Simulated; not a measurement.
A relaxation computed with an electronic-structure code, from input to last step.

```yaml
crystal:
  lattice:
    - [5.9597880294, -5.9597880294, 5.9597880294]
    - [-5.9597880294, 5.9597880294, 5.9597880294]
    - [-5.9597880294, -5.9597880294, -5.9597880294]
  atoms:
    - { symbol: In, position: [0.2614483266, 0.2499028489, 0.5132316602], spin: 0.091 }
    - { symbol: In, position: [0.5, 0.25, 0.25] }
    - { symbol: In, position: [0.75, 0.25, 0.0] }
    - { symbol: In, position: [0.0, 0.5, 0.5] }
    - { symbol: In, position: [0.25, 0.5, 0.25] }
    - { symbol: In, position: [1.0017151036, 0.2540009724, 0.7464285967], spin: 0.091 }
    - { symbol: In, position: [0.7449347306, 0.7461919052, 0.4946774152], spin: 0.091 }
    - { symbol: In, position: [0.5, 0.5, 0.0] }
    - { symbol: In, position: [0.75, 0.5, 0.75] }
    - { symbol: In, position: [-0.0005236824, 0.7521650493, 0.2622928019], spin: 0.091 }
    - { symbol: In, position: [0.5, 0.0, 0.5] }
    - { symbol: In, position: [0.25, 0.75, 0.0] }
    - { symbol: In, position: [0.7628122041, 0.0075776286, 0.2545829901], spin: 0.091 }
    - { symbol: In, position: [0.5, 0.75, 0.75] }
    - { symbol: In, position: [0.0, 0.0, 0.0] }
    - { symbol: In, position: [0.2420004877, -0.0063446902, 0.7506125498], spin: 0.091 }
    - { symbol: P, position: [0.2443864451, -0.000214045, 0.5019102335], spin: 0.091 }
    - { symbol: P, position: [0.5, 0.0, 0.25] }
    - { symbol: P, position: [0.75, 0.0, 0.0] }
    - { symbol: P, position: [-0.0037254083, 0.2574360456, 0.5170477803], spin: 0.091 }
    - { symbol: P, position: [0.25, 0.25, 0.25] }
    - { symbol: P, position: [0.0030208567, 0.0046179612, 0.7490079139], spin: 0.091 }
    - { symbol: P, position: [0.75, 0.5, 0.5] }
    - { symbol: P, position: [0.5, 0.25, 0.0] }
    - { symbol: P, position: [0.75, 0.25, 0.75] }
    - { symbol: P, position: [0.0, 0.5, 0.25] }
    - { symbol: P, position: [0.5, 0.75, 0.5] }
    - { symbol: P, position: [0.25, 0.5, 0.0] }
    - { symbol: P, position: [0.7545696649, 0.7495013709, 0.2471936167], spin: 0.091 }
    - { symbol: P, position: [0.5, 0.5, 0.75] }
    - { symbol: P, position: [0.0, 0.75, 0.0] }
    - { symbol: P, position: [0.25, 0.75, 0.75] }
    - { symbol: Li, position: [-0.0070999553, -0.0006474412, 0.4985935498], spin: 0.091 }
  host:
    lattice:
      - [0.0, 2.9798940147, 2.9798940147]
      - [2.9798940147, 0.0, 2.9798940147]
      - [2.9798940147, 2.9798940147, 0.0]
    atoms:
      - { symbol: In, position: [0.0, 0.0, 0.0] }
      - { symbol: P, position: [0.25, 0.25, 0.25] }
basis:
  ecutwfc: 420
  xc_grid: 2
kpoints:
  mp_grid: { grid: [2, 2, 2], shift: [0.5, 0.5, 0.5] }
hamiltonian:
  xc: pbe
scf:
  occupations: { method: gaussian, width: 0.02 }
output:
  forces: true
  stress: false
  eigenvalues: true
  populations: true
  charged_corrections:
    defect_position: [0.0, 0.0, 0.5]
    epsilon: [[15.0794, 0.0, 0.0], [0.0, 15.0794, 0.0], [0.0, 0.0, 15.0794]]
  write_density: true
  write_potential: true
  elf: true
  volumetric_format: npy
magnetization:
  spin_polarized: true
relax:
  adjacent_minimum: "off"
  f_tol: 0.025
  max_steps: 45
```

```bash
dft run input.yaml --threads 4 --pin off --max-ram 10240MiB --backend cpu --events-out ev --progress --plain --runs-dir out
```

Theory: DFT PBE, scalar-relativistic, plane waves, PAW.

The cell holds a point defect: Li interstitial, neutral.

Of 4 frames 3 are shown, positions in Å and forces in eV/Å; the SCF threshold varies from step to step.

```xyz
33
Lattice="5.9598 -5.9598 5.9598 -5.9598 5.9598 5.9598 -5.9598 -5.9598 -5.9598" Properties=species:S:1:pos:R:3:forces:R:3 pbc="T T T" step=1 free_energy_over_end_meV_per_atom=21.26
In   -2.9899   -3.1276   -0.0112   -0.1747    1.2068    0.4131
In    0.0000   -2.9799    2.9799    0.0342    0.0007   -0.0165
In    2.9799   -2.9799    5.9598    0.0060    0.1081   -0.0098
In   -5.9598    0.0000    0.0000   -0.2471    0.2305    0.2079
In   -2.9799    0.0000    2.9799    0.0544   -0.0566   -0.0163
In    0.0077   -8.9048    3.0352   -1.4820   -0.9833   -1.0904
In   -2.9557   -2.9407    5.9386   -0.0724   -0.2358   -0.2215
In    0.0000    0.0000    5.9598    0.2061    0.1384   -0.2085
In   -2.9799   -5.9598    2.9799    0.0028   -0.0826    0.0572
In   -6.0491    2.9227    2.9164    1.4022    0.1497    0.5294
In    0.0000   -5.9598    0.0000    0.0872   -0.0305    0.0952
In   -2.9799    2.9799    5.9598   -0.0684   -0.0266   -0.0178
In    2.9838   -6.0183    3.0741   -0.2239    0.7461   -0.4606
In   -5.9598   -2.9799    2.9799    0.0135    0.0356   -0.0115
In    0.0000    0.0000    0.0000   -0.0376   -0.1379   -0.0733
In   -2.9934   -5.9536   -3.0690    0.0294   -0.6909    0.5902
P    -1.5335   -4.4490   -1.5361    0.1609   -0.6304   -0.1082
P     1.4899   -4.4698    1.4899    0.1737   -0.2022    0.1599
P     4.4698   -4.4698    4.4698    0.0484   -0.0184    0.1833
P    -4.6380   -1.5250   -1.5694    1.7546    0.5300    1.3213
P    -1.4899   -1.4899    1.4899   -0.2437   -0.1760   -0.2509
P    -4.4734   -4.4544   -4.4184   -0.1385    0.4139   -0.5193
P    -1.4899   -4.4698    4.4698    0.0158    0.0084    0.0083
P     1.4899   -1.4899    4.4698    0.0929    0.1004   -0.0814
P    -1.4899   -7.4497    1.4899   -0.0330   -0.0233   -0.0691
P    -4.4698    1.4899    1.4899   -0.0115   -0.1445   -0.1030
P    -4.4698   -1.4899    4.4698   -0.0809    0.1161   -0.0330
P    -1.4899    1.4899    4.4698   -0.0807   -0.0524    0.0975
P    -1.4430   -1.5034    7.4907   -0.6840    0.3476   -0.3206
P    -4.4698   -4.4698    1.4899   -0.2993   -0.2976    0.2299
P    -4.4698    4.4698    4.4698   -0.2893   -0.1903   -0.1948
P    -7.4497   -1.4899    1.4899    0.1266   -0.0793   -0.1560
Li   -3.0100   -2.9331   -3.0177   -0.0418   -0.0736    0.0695
33
Lattice="5.9598 -5.9598 5.9598 -5.9598 5.9598 5.9598 -5.9598 -5.9598 -5.9598" Properties=species:S:1:pos:R:3:forces:R:3 pbc="T T T" step=2 free_energy_over_end_meV_per_atom=2.20
In   -2.9932   -2.9974    0.0700   -0.0737   -0.2466   -0.0805
In   -0.0059   -2.9756    2.9600   -0.0697   -0.0014    0.0004
In    2.9676   -2.9590    5.9579    0.0140   -0.1427    0.0195
In   -5.9686    0.0041    0.0044    0.0189   -0.0474   -0.0562
In   -2.9707   -0.0233    2.9673   -0.0348    0.0772    0.0223
In   -0.0643   -8.9200    3.0197   -0.2379   -0.2162   -0.2345
In   -2.9755   -2.9787    5.8591    0.0114    0.0531    0.1805
In    0.0101    0.0052    5.9376   -0.1353   -0.0173    0.1735
In   -2.9936   -5.9902    2.9928    0.0178    0.1082   -0.0833
In   -5.8781    2.9794    2.9732   -0.2672   -0.2665   -0.2113
In    0.0132   -5.9654    0.0268   -0.1675    0.0804   -0.1500
In   -3.0093    2.9747    5.9499    0.1061    0.0261    0.0152
In    2.9562   -5.8514    2.9949    0.2350   -0.3267    0.1501
In   -5.9699   -2.9738    2.9850   -0.0370   -0.0559    0.0152
In   -0.0090   -0.0309   -0.0098   -0.0018    0.1859    0.0870
In   -3.0065   -6.0426   -3.0059    0.1756    0.1672    0.0135
P    -1.5129   -4.4550   -1.5140    0.0490   -0.1537    0.0226
P     1.4857   -4.4619    1.4865   -0.2032    0.1530   -0.0976
P     4.4810   -4.4481    4.5123   -0.0082    0.0235   -0.1174
P    -4.4626   -1.5433   -1.4923    0.0551    0.4208    0.0549
P    -1.5110   -1.5018    1.4634    0.2561    0.0934    0.2674
P    -4.4675   -4.4420   -4.4625   -0.0804   -0.0951   -0.0751
P    -1.4772   -4.4900    4.4394    0.0163   -0.0617   -0.0310
P     1.4737   -1.5038    4.4685   -0.1001   -0.0642   -0.0055
P    -1.5128   -7.4455    1.4729    0.0633    0.0375    0.1416
P    -4.4444    1.4587    1.4672   -0.0268    0.1000    0.0284
P    -4.4939   -1.4652    4.4526    0.0315   -0.0432   -0.0304
P    -1.5287    1.4686    4.4879    0.0706   -0.0097   -0.0796
P    -1.5077   -1.5007    7.4808   -0.0276    0.0777   -0.1531
P    -4.4969   -4.4918    1.5198    0.0336   -0.0447   -0.0026
P    -4.4968    4.4532    4.4642    0.3000    0.1921    0.2124
P    -7.4450   -1.5155    1.4622   -0.0594   -0.0065   -0.0039
Li   -2.9986   -2.9769   -3.0010    0.0764    0.0041    0.0075
33
Lattice="5.9598 -5.9598 5.9598 -5.9598 5.9598 5.9598 -5.9598 -5.9598 -5.9598" Properties=species:S:1:pos:R:3:forces:R:3 pbc="T T T" step=4 free_energy_over_end_meV_per_atom=0.00
In   -2.9898   -2.9884    0.0714   -0.0026    0.0053    0.0036
In   -0.0091   -2.9844    2.9758   -0.0008   -0.0015    0.0046
In    2.9729   -2.9837    5.9554   -0.0089   -0.0006    0.0032
In   -5.9675    0.0004   -0.0012   -0.0020   -0.0116    0.0002
In   -2.9870   -0.0066    2.9762   -0.0080   -0.0014   -0.0017
In   -0.0815   -8.9440    2.9796   -0.0117   -0.0049   -0.0114
In   -2.9879   -2.9820    5.8816   -0.0036   -0.0048   -0.0043
In   -0.0067   -0.0018    5.9540    0.0035   -0.0093    0.0021
In   -2.9871   -5.9666    2.9776   -0.0029   -0.0015   -0.0008
In   -5.8952    2.9761    2.9765    0.0055   -0.0053   -0.0073
In   -0.0065   -5.9646   -0.0003   -0.0013   -0.0064   -0.0059
In   -2.9887    2.9747    5.9563   -0.0016    0.0030    0.0009
In    2.9717   -5.8897    2.9780   -0.0032   -0.0004    0.0033
In   -5.9700   -2.9843    2.9762    0.0027    0.0039   -0.0027
In   -0.0093   -0.0063   -0.0041    0.0019   -0.0003    0.0023
In   -2.9880   -6.0361   -2.9841   -0.0024   -0.0151    0.0005
P    -1.5131   -4.4597   -1.5075    0.0032   -0.0049    0.0000
P     1.4661   -4.4570    1.4723    0.0028    0.0036   -0.0006
P     4.4778   -4.4569    4.4831   -0.0023   -0.0024   -0.0035
P    -4.4637   -1.5110   -1.5065    0.0019    0.0160    0.0070
P    -1.4838   -1.4811    1.5026    0.0034    0.0043    0.0006
P    -4.4634   -4.4578   -4.4587   -0.0043   -0.0049   -0.0026
P    -1.4833   -4.4901    4.4491    0.0036    0.0049   -0.0006
P     1.4659   -1.5124    4.4809    0.0030    0.0069    0.0007
P    -1.5151   -7.4401    1.4709    0.0042    0.0050    0.0069
P    -4.4582    1.4709    1.4726   -0.0051    0.0033   -0.0029
P    -4.4954   -1.4785    4.4483    0.0024    0.0015    0.0010
P    -1.5174    1.4684    4.4818    0.0064    0.0077    0.0014
P    -1.5136   -1.5073    7.4610    0.0078   -0.0005   -0.0052
P    -4.4947   -4.4924    1.5070    0.0009    0.0054   -0.0045
P    -4.4621    4.4796    4.4817    0.0079    0.0055    0.0074
P    -7.4428   -1.5110    1.4692    0.0020    0.0017    0.0035
Li   -2.9866   -2.9820   -2.9857   -0.0020   -0.0020    0.0050
```

It took 2.5 min on 4 threads of Intel(R) Xeon(R) Platinum 8488C (Sapphire Rapids), with other jobs on the host, peak memory 3.3 GiB.